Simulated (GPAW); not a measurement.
# PrBi (Fm-3m) in GPAW: convergence with smearing width (eV)

Aim: find how far smearing width (eV) must go before the results for PrBi settle, at PBE. This setting moves, with any that are tied to it; all else stays.

Program: GPAW 26.7.0. These are calculated values, not measurements. Logs are shortened: lines on timing, memory, paths and dates and some standing lists are left out, and cuts for length are marked. The log counts tension as positive stress, the text compression.

## 1. Starting point

Symmetry: Fm-3m, No. 225, cubic system. Conventional cell: a = 6.448 Å, b = 6.448 Å, c = 6.448 Å, α = 90.00°, β = 90.00°, γ = 90.00°. Bi (site symmetry m-3m) has 6 Pr at 3.22 Å as nearest neighbours. Around Pr (site symmetry m-3m) lie 6 Bi at 3.22 Å.

## 2. With smearing width (eV) 0.5

Input file run.py:

```python
from ase.dft.bandgap import bandgap
from ase.io import read, write
from ase.units import GPa
from gpaw import GPAW, PW

atoms = read('PrBi.xyz')
atoms.set_initial_magnetic_moments([0.0, 2.0])

calc = GPAW(mode=PW(800),
            xc='PBE',
            kpts={'size': (6, 6, 6), 'gamma': True},
            occupations={'name': 'methfessel-paxton', 'order': 0, 'width': 0.5},
            nbands=28,
            convergence={'density': 1e-05, 'energy': 1e-05},
            maxiter=100,
            txt='gpaw.txt')
atoms.calc = calc
energy = atoms.get_potential_energy()
forces = atoms.get_forces()
stress = atoms.get_stress()
calc.write('gs.gpw')
write('result.traj', atoms)
print(f'Energy: {energy:.6f} eV')
print('Forces (eV/A):')
print(forces.round(4))
print('Stress (GPa):', (stress / GPa).round(3))
print('Moments:', calc.get_magnetic_moments().round(3))
print('Fermi level:', round(calc.get_fermi_level(), 4), 'eV')
print(f'Gap: {bandgap(calc)[0]:.4f} eV, direct: {bandgap(calc, direct=True)[0]:.4f} eV')
```

Input file PrBi.xyz:

```xyz
2
Lattice="0.0000000000 3.2240000000 3.2240000000 3.2240000000 0.0000000000 3.2240000000 3.2240000000 3.2240000000 0.0000000000" Properties=species:S:1:pos:R:3 pbc="T T T"
Bi     3.2240000000      3.2240000000      3.2240000000
Pr     0.0000000000      0.0000000000      0.0000000000
```

Potentials or basis: GPAW PAW data sets (gpaw-data 1.2.1), pw.

Command:

```sh
$ OMP_NUM_THREADS=1 python run.py
```

It took 1.7 min on 1 thread of Arm Neoverse V1, shared host; peak memory 0.28 GiB.

Results:

| Property | Result |
| --- | --- |
| Free energy | -12.1043 eV |
| Pressure | 2.5 GPa |
| Band gap on the k mesh | none (metal or under the smearing width) |
| Net moment | 2.10 μB per cell |
| Site moments | Bi -0.04; Pr +2.02 μB |

## 3. With smearing width (eV) 0.3

Changes to run.py since step 2:

```diff
@@ -11,3 +11,3 @@
             kpts={'size': (6, 6, 6), 'gamma': True},
-            occupations={'name': 'methfessel-paxton', 'order': 0, 'width': 0.5},
+            occupations={'name': 'methfessel-paxton', 'order': 0, 'width': 0.3},
             nbands=28,
```

PrBi.xyz is that of step 2.

Potentials or basis: GPAW PAW data sets (gpaw-data 1.2.1), pw.

Command:

```sh
$ OMP_NUM_THREADS=1 python run.py
```

Wall time 95 s (1 thread of Arm Neoverse V1, shared host); peak memory 0.28 GiB.

What came out:

```yaml
Free_energy: -11.7722 eV
Pressure: 2.3 GPa
Band_gap_on_the_k_mesh: none (metal or under the smearing width)
Net_moment: 2.05 μB per cell
Site_moments: Bi -0.05; Pr +2.00 μB
```

## 4. With smearing width (eV) 0.2

Changes to run.py since step 3:

```diff
@@ -11,3 +11,3 @@
             kpts={'size': (6, 6, 6), 'gamma': True},
-            occupations={'name': 'methfessel-paxton', 'order': 0, 'width': 0.3},
+            occupations={'name': 'methfessel-paxton', 'order': 0, 'width': 0.2},
             nbands=28,
```

PrBi.xyz is that of step 3.

Command:

```sh
$ OMP_NUM_THREADS=1 python run.py
```

Wall time 100 s (1 thread of Arm Neoverse V1, shared host); peak memory 0.28 GiB.

The run converged. Its results:

* Free energy: -11.6186 eV
* Pressure: 2.1 GPa
* Band gap on the k mesh: none (metal or under the smearing width)
* Net moment: 2.03 μB per cell
* Site moments: Bi -0.06; Pr +1.98 μB

## 5. With smearing width (eV) 0.15

Changes to run.py since step 4:

```diff
@@ -11,3 +11,3 @@
             kpts={'size': (6, 6, 6), 'gamma': True},
-            occupations={'name': 'methfessel-paxton', 'order': 0, 'width': 0.2},
+            occupations={'name': 'methfessel-paxton', 'order': 0, 'width': 0.15},
             nbands=28,
```

PrBi.xyz is that of step 4.

Command:

```sh
$ OMP_NUM_THREADS=1 python run.py
```

Run time: 1.7 min. Hardware: 1 thread of Arm Neoverse V1, shared host; peak memory 0.28 GiB.

Results (log left out):

```yaml
Free_energy: -11.5474 eV
Pressure: 2.0 GPa
Band_gap_on_the_k_mesh: none (metal or under the smearing width)
Net_moment: 2.02 μB per cell
Site_moments: Bi -0.06; Pr +1.98 μB
```

## 6. With smearing width (eV) 0.1

Changes to run.py since step 5:

```diff
@@ -11,3 +11,3 @@
             kpts={'size': (6, 6, 6), 'gamma': True},
-            occupations={'name': 'methfessel-paxton', 'order': 0, 'width': 0.15},
+            occupations={'name': 'methfessel-paxton', 'order': 0, 'width': 0.1},
             nbands=28,
```

PrBi.xyz is that of step 5.

Potentials or basis: GPAW PAW data sets (gpaw-data 1.2.1), pw.

Command:

```sh
$ OMP_NUM_THREADS=1 python run.py
```

It took 1.8 min on 1 thread of Arm Neoverse V1, shared host; peak memory 0.28 GiB.

The run converged. Its results:

```
Free energy            : -11.4833 eV
Pressure               : 1.8 GPa
Band gap on the k mesh : none (metal or under the smearing width)
Net moment             : 2.02 μB per cell
Site moments           : Bi -0.06; Pr +1.97 μB
```

## 7. With smearing width (eV) 0.05

Changes to run.py since step 6:

```diff
@@ -11,3 +11,3 @@
             kpts={'size': (6, 6, 6), 'gamma': True},
-            occupations={'name': 'methfessel-paxton', 'order': 0, 'width': 0.1},
+            occupations={'name': 'methfessel-paxton', 'order': 0, 'width': 0.05},
             nbands=28,
```

PrBi.xyz is that of step 6.

Command:

```sh
$ OMP_NUM_THREADS=1 python run.py
```

It took 2 min on 1 thread of Arm Neoverse V1, shared host; peak memory 0.28 GiB.

It converged, with:

```yaml
Free_energy: -11.4344 eV
Pressure: 1.7 GPa
Band_gap_on_the_k_mesh: none (metal or under the smearing width)
Net_moment: 2.02 μB per cell
Site_moments: Bi -0.06; Pr +1.96 μB
```

## 8. With smearing width (eV) 0.025

Changes to run.py since step 7:

```diff
@@ -11,3 +11,3 @@
             kpts={'size': (6, 6, 6), 'gamma': True},
-            occupations={'name': 'methfessel-paxton', 'order': 0, 'width': 0.05},
+            occupations={'name': 'methfessel-paxton', 'order': 0, 'width': 0.025},
             nbands=28,
```

PrBi.xyz is that of step 7.

Command:

```sh
$ OMP_NUM_THREADS=1 python run.py
```

It took 2.1 min on 1 thread of Arm Neoverse V1, shared host; peak memory 0.27 GiB.

The run converged. Its results:

```
Free energy            : -11.4203 eV
Pressure               : 1.7 GPa
Band gap on the k mesh : none (metal or under the smearing width)
Net moment             : 2.02 μB per cell
Site moments           : Bi -0.06; Pr +1.96 μB
```

## 9. With smearing width (eV) 0.01

Changes to run.py since step 8:

```diff
@@ -11,3 +11,3 @@
             kpts={'size': (6, 6, 6), 'gamma': True},
-            occupations={'name': 'methfessel-paxton', 'order': 0, 'width': 0.025},
+            occupations={'name': 'methfessel-paxton', 'order': 0, 'width': 0.01},
             nbands=28,
```

PrBi.xyz is that of step 8.

Potentials or basis: GPAW PAW data sets (gpaw-data 1.2.1), pw.

Command:

```sh
$ OMP_NUM_THREADS=1 python run.py
```

gpaw.txt:

```text
__  _  _
 | _ |_)|_||  |
 |__||  | ||/\| - 26.7.0

Input parameters:
  mode=PW(ecut=800.0),
  convergence={'density': 1e-05, 'energy': 1e-05},
  kpts=MonkhorstPack(size=(6, 6, 6), gamma=True),
  maxiter=100,
  nbands=28,
  occupations=Occupations(name='methfessel-paxton', order=0, width=0.01),
  xc=XC(name='PBE')

Diagonalizing LCAO Hamiltonian
Converting LCAO to pw mode

                 Bi

       Pr

Atoms  # Å, Bohr magnetons
|   | symbol |        x |        y |        z |    initial magnetic moments |
|---|--------|----------|----------|----------|-----------------------------|
| 0 |     Bi | 3.224000 | 3.224000 | 3.224000 | ( 0.0000,  0.0000,  0.0000) |
| 1 |     Pr | 0.000000 | 0.000000 | 0.000000 | ( 0.0000,  0.0000,  2.0000) |

Unit cell  # Å
| periodic |        x |        y |        z |  lengths |    angles |
|----------|----------|----------|----------|----------|-----------|
|      yes | 0.000000 | 3.224000 | 3.224000 | 4.559425 | 60.000000 |
|      yes | 3.224000 | 0.000000 | 3.224000 | 4.559425 | 60.000000 |
|      yes | 3.224000 | 3.224000 | 0.000000 | 4.559425 | 60.000000 |

Number of symmetries: 48
[... 51 lines left out ...]

BZ-sampling:
  Number of BZ points: 216
  Number of IBZ points: 16

  Monkhorst-Pack size: [6, 6, 6]
  Monkhorst-Pack shift: [0.08333333333333333, 0.08333333333333333, 0.08333333333333333]

K-points  # in reciprocal-cell coordinates
|     |                                coordinates |     weight |
|-----|--------------------------------------------|------------|
|   0 | (  0.00000000,   0.00000000,   0.00000000) | 0.00462963 |
|   1 | (  0.16666667,   0.16666667,   0.00000000) | 0.02777778 |
|   2 | (  0.16666667,   0.16666667,   0.16666667) | 0.03703704 |
|   3 | (  0.33333333,   0.16666667,   0.16666667) | 0.05555556 |
|   4 | (  0.33333333,   0.33333333,  -0.33333333) | 0.05555556 |
|   5 | (  0.33333333,   0.33333333,   0.00000000) | 0.02777778 |
|   6 | (  0.33333333,   0.33333333,   0.16666667) | 0.11111111 |
|   7 | (  0.33333333,   0.33333333,   0.33333333) | 0.03703704 |
|   8 | (  0.50000000,   0.33333333,  -0.33333333) | 0.11111111 |
|   9 | (  0.50000000,   0.33333333,  -0.16666667) | 0.05555556 |
| ... |                                            |            |
|  15 | (  0.50000000,   0.50000000,   0.50000000) | 0.01851852 |

Plane wave coefficients: 3479
Cutoff: 800.0 eV

Spin-components: 2 (collinear spins)
Bands:           28
Projectors:      14
Spin-degeneracy: 1
Datatype:        complex128

Parallelization:
  kpt:    1
  domain: 1
  band:   1

Density:
  Valence electrons: 28.0
  Components: 2
  Grid points: [30 30 30]
  Charge: 0.0  # |e|

Potential:
  Grid points: [30 30 30]

species:
  Bi:
    name:    Bismuth
    Z:       83.0
    valence: 15
    core:    68
    charge:  0.0  # [|e|]
    compensation charges:
      type: gauss
      rc: 0.38  # [Å]
      lmax: 2
    cutoffs:
      filter: 2.23  # [Å]
      core: 2.33  # [Å]
    projectors
    | kind |    occ | energy [eV] | rcut [Å] |
    |------|--------|-------------|----------|
    |   6s |  2.000 |     -14.385 |    1.286 |
    |   6p |  3.000 |      -4.580 |    1.275 |
    |   5d | 10.000 |     -27.119 |    1.349 |
    |    s |        |      12.827 |    1.286 |
    |    p |        |      22.631 |    1.275 |
    |    d |        |       0.093 |    1.349 |

    Using partial waves for Bi as LCAO basis

  Pr:
    name:    Praseodymium
    Z:       59.0
    valence: 13
    core:    46
    charge:  0.0  # [|e|]
    compensation charges:
      type: gauss
      rc: 0.35  # [Å]
      lmax: 2
    cutoffs:
      filter: 1.17  # [Å]
      core: 2.12  # [Å]
    projectors
    | kind |    occ | energy [eV] | rcut [Å] |
    |------|--------|-------------|----------|
    |   5s |  2.000 |     -39.028 |    1.164 |
    |   6s |  2.000 |      -3.462 |    1.164 |
    |   5p |  6.000 |     -21.474 |    1.164 |
    |   6p |  0.000 |      -1.245 |    1.164 |
    |   5d |  0.000 |      -2.024 |    1.164 |
    |   4f |  3.000 |      -1.247 |    1.164 |
    |    d |        |      25.188 |    1.164 |
    |    f |        |      25.964 |    1.164 |

    Using partial waves for Pr as LCAO basis

Reference energy: -836207.930142  # eV

eigensolver:
  PPCG
  Converge bands: occupied
  niter=2

density mixing:
  MSR1-Mixer
  Pratt-step length: 0.05
  Maximum mixing coefficient: 0.75
  Old densities: 10
  SVD Regularization: 0.005
  Good broyden scale: 1.0
  Trust region scale: 1.0
  Backstep threshold: 4.0
  History deletion threshold: 6.0
  Fourier metric: weight=20.0, sigma=0.015

occupation numbers:
  Methfessel-Paxton:
    width: 0.0100  # eV
    order: 0

poisson solver:
  ecut: 6400.0  # eV

xc functional:
  name: PBE with 2 nearest neighbor stencil

convergence criteria:
- Maximum integral of absolute [dens]ity change: 1e-05 electrons / valence electron
- Maximum [total energy] change in last 3 cyles: 1e-05 eV / valence electron
- Maximum integral of absolute [eigenst]ate change: 4e-08 eV^2 / valence electron
maximum number of iterations: 100

SCF iterations
|iter     | |      energy | eigst |  dens |  magmom |
|---------|-|-------------|-------|-------|---------|
|iter:   1| |  -20.765993 | -0.12 |       |  +2.0032|
|iter:   2| |  -16.002045 | -1.62 | -0.62 |  +1.9156|
|iter:   3| |  -53.091324 | +0.56 | -0.68 |  +1.1202|
|iter:   4| |  -11.732770 | -0.35 | -0.21 |  +1.5922|
|iter:   5| |  -11.451569 | -1.43 | -0.91 |  +1.8447|
|iter:   6| |  -11.439519 | -2.16 | -1.44 |  +1.9107|
|iter:   7| |  -11.435608 | -3.31 | -1.39 |  +1.9552|
|iter:   8| |  -11.414735 | -3.55 | -1.61 |  +1.9944|
|iter:   9| |  -11.412345 | -4.01 | -2.05 |  +1.9961|
|iter:  10| |  -11.413333 | -4.41 | -2.39 |  +2.0137|
|iter:  11| |  -11.414255 | -4.41 | -2.77 |  +2.0282|
|iter:  12| |  -11.414769 | -4.43 | -2.96 |  +2.0327|
|iter:  13| |  -11.414768 | -4.48 | -3.02 |  +2.0348|
|iter:  14| |  -11.414839c| -5.33 | -3.35 |  +2.0292|
|iter:  15| |  -11.414808c| -6.02 | -3.74 |  +2.0282|
|iter:  16| |  -11.414818c| -6.80 | -3.68 |  +2.0280|
|iter:  17| |  -11.414822c| -7.52c| -4.23 |  +2.0278|
|iter:  18| |  -11.414823c| -7.76c| -4.79 |  +2.0277|
|iter:  19| |  -11.414822c| -8.41c| -5.40c|  +2.0278|

Converged in 19 steps
Energy contributions relative to reference atoms: (reference = -836207.930142)

Energy contributions:
  Kinetic:         -34.069072
  Coulomb:          26.068722
  Zero:              0.749779
  External:          0.000000
  Xc:               -4.163320
  Entropy:          -0.001865
  Spinorbit:         0.000000
  ----------------------------
  Free energy:     -11.415755
  Extrapolated:    -11.414822

dipole moment: (-40.477436, -40.477436, -40.477436)  # |e|*Ang

Total magnetic moment: (0.000000, 0.000000, 2.027762)

Local magnetic moments
|        x |        y |         z |
|----------|----------|-----------|
| 0.000000 | 0.000000 | -0.063127 |  # Bi   0
| 0.000000 | 0.000000 |  1.964521 |  # Pr   1

Fermi level: 7.896
Eigenvalues  # (at kpt = [0.000, 0.000, 0.000])
| band index |      eig [eV] | occ [0-1] |      eig [eV] | occ [0-1] |
|------------|---------------|-----------|---------------|-----------|
|          0 |       -28.233 |     1.000 |       -27.247 |     1.000 |
|        ... |               |           |               |           |
|          4 |       -14.001 |     1.000 |       -14.020 |     1.000 |
|          5 |       -14.001 |     1.000 |       -14.020 |     1.000 |
|          6 |       -10.089 |     1.000 |        -9.343 |     1.000 |
|          7 |       -10.089 |     1.000 |        -9.343 |     1.000 |
|          8 |       -10.089 |     1.000 |        -9.343 |     1.000 |
|          9 |        -2.612 |     1.000 |        -2.656 |     1.000 |
[... 8 lines left out ...]
|         18 |         9.159 |     0.000 |         9.482 |     0.000 |
|         19 |         9.159 |     0.000 |         9.482 |     0.000 |
|        ... |               |           |               |           |
|         27 |        20.165 |     0.000 |        20.427 |     0.000 |

No gap
No difference between direct/indirect transitions

Forces  # eV/Ang
|       x |       y |       z |
|---------|---------|---------|
| 0.00000 | 0.00000 | 0.00000 |  # Bi   0
| 0.00000 | 0.00000 | 0.00000 |  # Pr   1

Stress tensor  # eV/Ang^3
|         x |         y |         z |
|-----------|-----------|-----------|
| -0.010463 |  0.000000 |  0.000000 |
|  0.000000 | -0.010463 |  0.000000 |
|  0.000000 |  0.000000 | -0.010463 |

# Writing to gs.gpw (mode='')
```

stdout:

```text
Energy: -11.414822 eV
Forces (eV/A):
[[0. 0. 0.]
 [0. 0. 0.]]
Stress (GPa): [-1.676 -1.676 -1.676  0.     0.     0.   ]
Moments: [-0.063  1.965]
Fermi level: 7.8956 eV
Gap: 0.0000 eV, direct: 0.0000 eV
```

It took 2.1 min on 1 thread of Arm Neoverse V1, shared host; peak memory 0.27 GiB.

Results:

| Item | Value |
| --- | --- |
| Free energy | -11.4158 eV |
| Pressure | 1.7 GPa |
| Band gap on the k mesh | none (metal or under the smearing width) |
| Net moment | 2.03 μB per cell |
| Site moments | Bi -0.06; Pr +1.96 μB |

## 10. Summary

```tsv
smearing width (eV)	energy less the tightest run, at zero smearing (meV/atom)	pressure (GPa)	largest site moment (μB)	SCF cycles	CPU time (s)	peak memory (GiB)
0.5	-128.48	2.53	2.02	15	100	0.28
0.3	-59.70	2.27	2.00	14	95	0.28
0.2	-28.29	2.10	1.98	15	100	0.28
0.15	-14.96	1.98	1.98	15	100	0.28
0.1	-4.94	1.82	1.97	16	110	0.28
0.05	-0.74	1.68	1.96	18	120	0.28
0.025	-0.23	1.69	1.96	19	130	0.27
0.01	0.00	1.68	1.96	19	120	0.27
```

Against the tightest run, the energy stays within 1 meV/atom from 0.05 on; the pressure stays within 0.1 GPa from 0.05 on; the largest site moment stays within 0.02 μB from 0.15 on. Narrower smearing needs a denser k mesh, so at a fixed mesh the narrowest width isn't the most accurate. The tightest run that finished is the yardstick and may itself not be fully converged.

Caveats: one-centre terms of the f shell are cut off; the magnetic or orbital state may not be the lowest; spin-orbit coupling is left out, which moves the levels of the heavy elements; without U or exact exchange the f levels are misplaced, which can close gaps and shift moments and volumes.
